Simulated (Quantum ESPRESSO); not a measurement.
**PbSe (Fm-3m): phonons against volume**

Aim: how the vibrations of PbSe shift with volume, and the expansion that follows.

What experiment has found for this phase:
- heat capacity C_P per formula unit 50 J/mol/K near room temperature (given in “The role of ionized impurity scattering on the thermoelectric performances of rock salt AgPbmSnSe2+m”, 2016, arxiv:1604.03822)

Program: Quantum ESPRESSO 7.5. Level of theory: DFT PBE+D3(BJ), scalar-relativistic, plane waves, GBRV ultrasoft pseudopotentials. Results are calculated unless marked as measured.

## 1. The structure

Symmetry: Fm-3m, No. 225, cubic system. Conventional cell: a = 6.121 Å, b = 6.121 Å, c = 6.121 Å, α = 90.00°, β = 90.00°, γ = 90.00°. Pb has 6 Se at 3.06 Å nearest. Se has 6 Pb at 3.06 Å nearest. Farther neighbours and most contacts between anions are not listed.

As a file:

```cif
data_structure
_symmetry_space_group_name_H-M 'Fm-3m'
_symmetry_Int_Tables_number 225
_cell_length_a 6.1213
_cell_length_b 6.1213
_cell_length_c 6.1213
_cell_angle_alpha 90.000
_cell_angle_beta 90.000
_cell_angle_gamma 90.000
_cell_volume 229.37
loop_
_atom_site_label
_atom_site_type_symbol
_atom_site_symmetry_multiplicity
_atom_site_Wyckoff_symbol
_atom_site_fract_x
_atom_site_fract_y
_atom_site_fract_z
_atom_site_occupancy
Pb1 Pb 4 a 0.00000 0.00000 0.00000 1
Se1 Se 4 b 0.50000 0.00000 0.00000 1
```

## 2. Probe on a coarse mesh

Before spending time, one coarse run tells the gap and the pressure of the starting cell.

Input file probe.in:

```
&control
   calculation = 'scf'
   prefix = 'x'
   outdir = './tmp'
   pseudo_dir = './pseudo'
   tprnfor = .true.
   tstress = .true.
   verbosity = 'high'
/
&system
   ibrav = 0
   nat = 2
   ntyp = 2
   ecutwfc = 40.0
   ecutrho = 240.0
   occupations = 'smearing'
   smearing = 'gaussian'
   degauss = 0.01
   vdw_corr = 'grimme-d3'
   dftd3_version = 4
   dftd3_threebody = .false.
/
&electrons
   conv_thr = 1.0d-07
   mixing_beta = 0.7
   electron_maxstep = 100
/
ATOMIC_SPECIES
 Pb    207.2000  Pb.upf
 Se     78.9710  Se.upf
CELL_PARAMETERS angstrom
     0.000000000    3.060650000    3.060650000
     3.060650000    0.000000000    3.060650000
     3.060650000    3.060650000    0.000000000
ATOMIC_POSITIONS crystal
 Pb     0.000000000   0.000000000   0.000000000
 Se     0.500000000   0.500000000   0.500000000
K_POINTS automatic
 6 6 6 0 0 0
```

On the command line:

```sh
> OMP_NUM_THREADS=1 mpirun -n 8 pw.x -nk 8 -in probe.in > probe.out
```

Output:

```text
Program PWSCF v.7.5

     This program is part of the open-source Quantum ESPRESSO suite
     for quantum simulation of materials; please cite
         "P. Giannozzi et al., J. Phys.:Condens. Matter 21 395502 (2009);
         "P. Giannozzi et al., J. Phys.:Condens. Matter 29 465901 (2017);
         "P. Giannozzi et al., J. Chem. Phys. 152 154105 (2020);
     in publications or presentations arising from this work. More details at

     Message from routine setup:
     using ibrav=0 with symmetry is DISCOURAGED, use correct ibrav instead

     G-vector sticks info
     --------------------
     sticks:   dense  smooth     PW     G-vecs:    dense   smooth      PW
     Sum        1111     745    223                24309    13323    2229

     Using Slab Decomposition

     bravais-lattice index     =            0
     lattice parameter (alat)  =       8.1795  a.u.
     unit-cell volume          =     386.9614 (a.u.)^3
     number of atoms/cell      =            2
     number of atomic types    =            2
     number of electrons       =        20.00
     number of Kohn-Sham states=           14
     kinetic-energy cutoff     =      40.0000  Ry
     charge density cutoff     =     240.0000  Ry
     scf convergence threshold =      1.0E-07
     mixing beta               =       0.7000
     number of iterations used =            8  plain     mixing
     Exchange-correlation= SLA  PW   PBE  PBE
                           (   1   4   3   4   0   0   0)

     celldm(1)=   8.179515  celldm(2)=   0.000000  celldm(3)=   0.000000
     celldm(4)=   0.000000  celldm(5)=   0.000000  celldm(6)=   0.000000

     crystal axes: (cart. coord. in units of alat)
               a(1) = (   0.000000   0.707107   0.707107 )
               a(2) = (   0.707107   0.000000   0.707107 )
               a(3) = (   0.707107   0.707107   0.000000 )

     reciprocal axes: (cart. coord. in units 2 pi/alat)
               b(1) = ( -0.707107  0.707107  0.707107 )
               b(2) = (  0.707107 -0.707107  0.707107 )
               b(3) = (  0.707107  0.707107 -0.707107 )

     PseudoPot. # 1 for Pb read from file:
     ./pseudo/Pb.upf
     Pseudo is Ultrasoft + core correction, Zval = 14.0
     Using radial grid of  899 points,  6 beta functions with:
                l(1) =   0
                l(2) =   0
                l(3) =   1
                l(4) =   1
                l(5) =   2
                l(6) =   2
     Q(r) pseudized with  6 coefficients,  rinner =    1.000   1.000   1.000
                                                       1.000   1.000

     PseudoPot. # 2 for Se read from file:
     ./pseudo/Se.upf
     Pseudo is Ultrasoft + core correction, Zval =  6.0
     Using radial grid of  877 points,  6 beta functions with:
                l(1) =   0
                l(2) =   0
                l(3) =   1
                l(4) =   1
                l(5) =   2
                l(6) =   2
     Q(r) pseudized with  8 coefficients,  rinner =    1.300   1.300   1.300
                                                       1.300   1.300

     atomic species   valence    mass     pseudopotential
     Pb               14.00   207.20000     Pb( 1.00)
     Se                6.00    78.97100     Se( 1.00)

     48 Sym. Ops., with inversion, found

                                    s                        frac. trans.

      isym =  1     identity

 cryst.   s( 1) = (     1          0          0      )
                  (     0          1          0      )
                  (     0          0          1      )

 cart.    s( 1) = (  1.0000000 -0.0000000  0.0000000 )
                  ( -0.0000000  1.0000000  0.0000000 )
                  ( -0.0000000  0.0000000  1.0000000 )

      isym =  2     180 deg rotation - cart. axis [0,0,1]

 cryst.   s( 2) = (     0          1         -1      )
                  (     1          0         -1      )
                  (     0          0         -1      )

 cart.    s( 2) = ( -1.0000000  0.0000000  0.0000000 )
                  (  0.0000000 -1.0000000  0.0000000 )
                  (  0.0000000 -0.0000000  1.0000000 )

      isym =  3     180 deg rotation - cart. axis [0,1,0]

 cryst.   s( 3) = (     0         -1          1      )
                  (     0         -1          0      )
                  (     1         -1          0      )

 cart.    s( 3) = ( -1.0000000 -0.0000000 -0.0000000 )
                  (  0.0000000  1.0000000 -0.0000000 )
                  (  0.0000000  0.0000000 -1.0000000 )

      isym =  4     180 deg rotation - cart. axis [1,0,0]

 cryst.   s( 4) = (    -1          0          0      )
                  (    -1          0          1      )
                  (    -1          1          0      )

 cart.    s( 4) = (  1.0000000  0.0000000 -0.0000000 )
                  ( -0.0000000 -1.0000000 -0.0000000 )
                  ( -0.0000000 -0.0000000 -1.0000000 )

      isym =  5     180 deg rotation - cart. axis [1,1,0]

 cryst.   s( 5) = (    -1          0          1      )
[...]
cart.    s( 5) = ( -0.0000000  1.0000000 -0.0000000 )
[...]
isym =  6     180 deg rotation - cart. axis [1,-1,0]

 cryst.   s( 6) = (     0         -1          0      )
[...]
cart.    s( 6) = (  0.0000000 -1.0000000 -0.0000000 )
[...]
isym =  7      90 deg rotation - cart. axis [0,0,-1]

 cryst.   s( 7) = (     0          1          0      )
[...]
cart.    s( 7) = (  0.0000000  1.0000000  0.0000000 )
[...]
isym =  8      90 deg rotation - cart. axis [0,0,1]

 cryst.   s( 8) = (     1          0         -1      )
[...]
cart.    s( 8) = ( -0.0000000 -1.0000000  0.0000000 )
[...]
isym =  9     180 deg rotation - cart. axis [1,0,1]

 cryst.   s( 9) = (    -1          1          0      )
[...]
cart.    s( 9) = (  0.0000000  0.0000000  1.0000000 )
[...]
isym = 10     180 deg rotation - cart. axis [-1,0,1]

 cryst.   s(10) = (     0          0         -1      )
[...]
cart.    s(10) = ( -0.0000000  0.0000000 -1.0000000 )
[...]
isym = 11      90 deg rotation - cart. axis [0,1,0]

 cryst.   s(11) = (     0          0          1      )
[...]
cart.    s(11) = ( -0.0000000 -0.0000000  1.0000000 )
[...]
isym = 12      90 deg rotation - cart. axis [0,-1,0]

 cryst.   s(12) = (     1         -1          0      )
[...]
-8.6853  -8.6536  -8.6475  -8.6301  -8.6222  -4.7007   0.4344   5.7993
     5.8315   6.8308  10.1909  11.8509  12.0696  13.7370

     occupation numbers
     1.0000   1.0000   1.0000   1.0000   1.0000   1.0000   1.0000   1.0000
     1.0000   1.0000   0.0000   0.0000   0.0000   0.0000

          k =-0.2357-0.4714 0.4714 (  1653 PWs)   bands (ev):

    -8.6925  -8.6582  -8.6450  -8.6254  -8.6147  -4.2576  -0.3331   5.4174
     6.0811   6.7757  10.0209  10.9444  11.6451  15.1710

     occupation numbers
     1.0000   1.0000   1.0000   1.0000   1.0000   1.0000   1.0000   1.0000
     1.0000   1.0000   0.0000   0.0000   0.0000   0.0000

          k =-0.1179-0.3536 0.3536 (  1644 PWs)   bands (ev):

    -8.6801  -8.6624  -8.6424  -8.6247  -8.6238  -4.3771  -0.2060   5.0996
     6.6128   7.5184   9.3540  10.2438  12.1436  15.8532

     occupation numbers
     1.0000   1.0000   1.0000   1.0000   1.0000   1.0000   1.0000   1.0000
     1.0000   1.0000   0.0000   0.0000   0.0000   0.0000

          k = 0.0000-0.2357 0.2357 (  1646 PWs)   bands (ev):

[...]
occupation numbers
[...]
k = 0.4714 0.0000-0.0000 (  1668 PWs)   bands (ev):

[...]
occupation numbers
[...]
k =-0.1179-0.5893 0.5893 (  1662 PWs)   bands (ev):

[...]
occupation numbers
[...]
k =-0.0000-0.4714 0.4714 (  1668 PWs)   bands (ev):

[...]
occupation numbers
[...]
k =-0.7071 0.0000 0.0000 (  1660 PWs)   bands (ev):

    -8.7722  -8.6684  -8.6257  -8.6057  -8.6057  -3.9709   0.8046   3.2084
[...]
occupation numbers
     1.0000   1.0000   1.0000   1.0000   1.0000   1.0000   1.0000   1.0000
[...]
k =-0.2357-0.4714 0.7071 (  1657 PWs)   bands (ev):

    -8.7097  -8.6507  -8.6482  -8.6220  -8.6179  -4.2900   0.1123   4.7424
[...]
occupation numbers
     1.0000   1.0000   1.0000   1.0000   1.0000   1.0000   1.0000   1.0000
     1.0000   1.0000   0.0000   0.0000   0.0000   0.0000

          k =-0.1179-0.3536 0.5893 (  1652 PWs)   bands (ev):

    -8.7187  -8.6518  -8.6371  -8.6341  -8.6112  -4.0470  -0.0800   4.4148
     4.6289   7.3683   9.8285  12.4805  12.8629  15.7537

     occupation numbers
     1.0000   1.0000   1.0000   1.0000   1.0000   1.0000   1.0000   1.0000
     1.0000   1.0000   0.0000   0.0000   0.0000   0.0000

          k =-0.7071 0.2357 0.0000 (  1646 PWs)   bands (ev):

    -8.7464  -8.6534  -8.6390  -8.6221  -8.6057  -3.9493   0.3072   3.5647
     4.4159   6.5562  11.1455  12.5723  13.6827  14.7457

     occupation numbers
     1.0000   1.0000   1.0000   1.0000   1.0000   1.0000   1.0000   1.0000
     1.0000   1.0000   0.0000   0.0000   0.0000   0.0000

     the Fermi energy is     8.3362 ev

!    total energy              =    -207.89568809 Ry
     estimated scf accuracy    <       0.00000001 Ry
     smearing contrib. (-TS)   =      -0.00006429 Ry
     internal energy E=F+TS    =    -207.89562380 Ry

     The total energy is F=E-TS. E is the sum of the following terms:
     one-electron contribution =     -39.67598206 Ry
     hartree contribution      =      32.71990024 Ry
     xc contribution           =     -93.10460079 Ry
     ewald contribution        =    -107.78080371 Ry
     DFT-D3 Dispersion         =      -0.05413747 Ry

     convergence has been achieved in   7 iterations

     negative rho (up, down):  1.509E-02 0.000E+00

     Forces acting on atoms (cartesian axes, Ry/au):

     atom    1 type  1   force =    -0.00000000   -0.00000000    0.00000000
     atom    2 type  2   force =     0.00000000    0.00000000   -0.00000000
     The non-local contrib.  to forces
     atom    1 type  1   force =    -0.00000000   -0.00000000    0.00000000
     atom    2 type  2   force =    -0.00000000    0.00000000    0.00000000
     The ionic contribution  to forces
     atom    1 type  1   force =    -0.00000000   -0.00000000   -0.00000000
     atom    2 type  2   force =    -0.00000000    0.00000000   -0.00000000
     The local contribution  to forces
     atom    1 type  1   force =     0.00000000    0.00000000    0.00000000
     atom    2 type  2   force =     0.00000000   -0.00000000    0.00000000
     The core correction contribution to forces
     atom    1 type  1   force =     0.00000000   -0.00000000    0.00000000
     atom    2 type  2   force =     0.00000000    0.00000000    0.00000000
     The Hubbard contrib.    to forces
     atom    1 type  1   force =     0.00000000    0.00000000    0.00000000
     atom    2 type  2   force =     0.00000000    0.00000000    0.00000000
     The SCF correction term to forces
     atom    1 type  1   force =    -0.00000000    0.00000000   -0.00000000
     atom    2 type  2   force =    -0.00000000    0.00000000    0.00000000

     DFT-D3 dispersion contribution to forces:
     atom    1 type  1   force =    -0.00000000    0.00000000    0.00000000
     atom    2 type  2   force =     0.00000000   -0.00000000   -0.00000000

     Total force =     0.000000     Total SCF correction =     0.000000

     DFT-D3 dispersion Force =     0.000000

     Computing stress (Cartesian axis) and pressure

     negative rho (up, down):  1.509E-02 0.000E+00
          total   stress  (Ry/bohr**3)                   (kbar)     P=        1.61
   0.00001097   0.00000000   0.00000000            1.61        0.00        0.00
   0.00000000   0.00001097   0.00000000            0.00        1.61        0.00
   0.00000000   0.00000000   0.00001097            0.00        0.00        1.61

     kinetic stress (kbar)   8130.30      0.00     -0.00
                               -0.00   8130.30     -0.00
                               -0.00     -0.00   8130.30

     local   stress (kbar)    -82.36     -0.00     -0.00
                               -0.00    -82.36     -0.00
                               -0.00     -0.00    -82.36

     nonloc. stress (kbar)   5740.29      0.00     -0.00
                                0.00   5740.29      0.00
                               -0.00      0.00   5740.29

     hartree stress (kbar)   4146.21      0.00      0.00
                                0.00   4146.21      0.00
                                0.00      0.00   4146.21

     exc-cor stress (kbar)  23558.61     -0.00      0.00
                               -0.00  23558.61      0.00
                                0.00      0.00  23558.61

     corecor stress (kbar) -27812.57     -0.00      0.00
                               -0.00 -27812.57     -0.00
                                0.00     -0.00 -27812.57

     ewald   stress (kbar) -13657.78      0.00      0.00
                                0.00 -13657.78      0.00
                                0.00      0.00 -13657.78

     hubbard stress (kbar)      0.00      0.00      0.00
                                0.00      0.00      0.00
                                0.00      0.00      0.00

     DFT-D   stress (kbar)    -21.07      0.00     -0.00
[...]
XDM     stress (kbar)      0.00      0.00      0.00
[...]
dft-nl  stress (kbar)      0.00      0.00      0.00
                                0.00      0.00      0.00
                                0.00      0.00      0.00

     TS-vdW  stress (kbar)      0.00      0.00      0.00
                                0.00      0.00      0.00
                                0.00      0.00      0.00

     MDB     stress (kbar)      0.00      0.00      0.00
                                0.00      0.00      0.00
                                0.00      0.00      0.00

     3D-RISM stress (kbar)      0.00      0.00      0.00
                                0.00      0.00      0.00
                                0.00      0.00      0.00

     Writing all to output data dir ./tmp/x.save/ :
     XML data file, charge density, pseudopotentials, collected wavefunctions

   JOB DONE.
```

It took 2.7 s on 8 MPI ranks of Arm Neoverse V1, shared host; 21 s of CPU time.

Numbers from this step:

- volume per atom: 28.67 Å³
- pressure: 0.161 GPa
- gap on the k-mesh: 0.2954 eV

The start is under 0.16 GPa at this level and looks like an insulator or semiconductor on this mesh.

[end of part 1 of 7]

[Logs are printed without paths, hosts, clocks, repeated set-up lines and the standing remarks that a program may print on its own settings, such as how far it seeks lower states.]

[Hosts, paths, dates, database ids (printed as entryN), source tags and the programs' standing remarks are cut or masked in the printed files.]

[A step with changed settings may run another functional than the one named; its input shows which.]

[Of the runs on displaced cells, only some may be shown.]
